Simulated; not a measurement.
GaN: the effect of functional

The system is GaN.

```
CELL_PARAMETERS angstrom
3.13702 0.00000 0.00000
-1.56851 2.71674 0.00000
0.00000 0.00000 5.09618
ATOMIC_POSITIONS crystal
Ga 0.66667 0.33333 0.50000
Ga 0.33333 0.66667 0.00000
N 0.66667 0.33333 0.87500
N 0.33333 0.66667 0.37500
```

The cell isn't the ideal one: volume scaled by 0.96.

Alike in all runs:

```yaml
Program: an electronic-structure code
Task: single point
Potentials_or_basis: all-electron LAPW, scalar-relativistic
Cutoff: 407 eV (chosen from the basis error)
Basis_error_allowed: 0.002 eV/atom
k_mesh: 10 × 10 × 5
Occupations: fermi-dirac, width 0.05 eV
Spin: no spin polarisation
```

Problem. One run gave: gap on the mesh 2.69 eV; pressure 10.2 GPa; largest force 0.15 eV/Å. Which functional did it use?
A. LDA
B. r2SCAN
C. PBEsol

Solution. B.

```csv
functional,gap on the mesh (eV),pressure (GPa),largest force (eV/Å)
LDA,2.26,3.9,0.14
PBEsol,2.20,9.6,0.14
r2SCAN,2.69,10.2,0.15
```

Runs at the PBE level aren't shown here.

Wall times with 4 atoms in the input: LDA single point, 21 s; PBEsol single point, 22 s; r2SCAN single point, 28 s. They ran on 2 threads of Arm Neoverse V2. This isn't a like-for-like benchmark. The hosts were shared, and the program was a development build.
